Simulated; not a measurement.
## Relaxation of CdTe

Theory: DFT PBE, scalar-relativistic, plane waves, PAW. (420 eV cutoff, 6×6×4 k-mesh, Gaussian smearing of 0.02 eV, no spin polarisation)

What was changed: biaxial strain in the a-b plane, c and atoms relaxed: -6.0 %.

Command:

```bash
dft run input.yaml --threads 1 --pin off --max-ram 2560MiB --backend cpu --events-out ev --progress --plain --runs-dir out
```

Input:

```yaml
crystal:
  lattice:
    - [4.3961279203, 0.0, 0.0]
    - [-2.1980639601, 3.8071584572, 0.0]
    - [0.0, 0.0, 7.9414483255]
  atoms:
    - { symbol: Cd, position: [0.3333333333, 0.6666666667, 0.0071777247] }
    - { symbol: Cd, position: [0.6666666667, 0.3333333333, 0.5071777247] }
    - { symbol: Te, position: [0.3333333333, 0.6666666667, 0.3678222753] }
    - { symbol: Te, position: [0.6666666667, 0.3333333333, 0.8678222753] }
basis:
  ecutwfc: 420
kpoints:
  mp_grid: { grid: [6, 6, 4] }
hamiltonian:
  xc: pbe
scf:
  occupations: { method: gaussian, width: 0.02 }
output:
  forces: true
  stress: true
  eigenvalues: true
relax:
  adjacent_minimum: "off"
  f_tol: 0.008
  max_steps: 40
  cell: { stress_tol: 0.015, fix: [a, b, gamma] }
```

F is the free energy. Steps run on the plane waves of an earlier cell, but the last one, and at times one on the way, on a freshly chosen basis, so a repeated geometry can differ a little in energy. The held parts of the cell keep their stress, so P needn't end at zero.

Steps:

| step | F − F(1) (eV) | largest force component (eV/Å) | V (Å³/atom) | P (GPa) |
| --- | --- | --- | --- | --- |
| 1 | 0.0000 | 0.233 | 33.229 | 3.69 |
| 2 | -0.0099 | 0.152 | 33.618 | 2.71 |
| 3 | -0.0147 | 0.009 | 33.548 | 2.94 |
| 4 | -0.0147 | 0.000 | 33.540 | 2.95 |
| 5 | -0.0151 | 0.000 | 33.540 | 2.95 |

Relaxed structure:

```yaml
crystal:
  lattice:
    - [4.39613, 0.00000, 0.00000]
    - [-2.19806, 3.80716, 0.00000]
    - [0.00000, 0.00000, 8.01578]
  atoms:
    - { symbol: Cd, position: [0.33333, 0.66667, 0.01091] }
    - { symbol: Cd, position: [0.66667, 0.33333, 0.51091] }
    - { symbol: Te, position: [0.33333, 0.66667, 0.36409] }
    - { symbol: Te, position: [0.66667, 0.33333, 0.86409] }
```

Symmetry: P6_3mc, No. 186, hexagonal system. Conventional cell: a = 4.396 Å, b = 4.396 Å, c = 8.016 Å, α = 90.00°, β = 90.00°, γ = 120.00°. Around Cd (site symmetry 3m) lie 4 Te at 2.80 to 2.83 Å. Around Te (site symmetry 3m) lie 4 Cd at 2.80 to 2.83 Å.

The run converged. The run took 60 s on 1 thread of Arm Neoverse V1 (shared host), peak memory 0.4 GiB.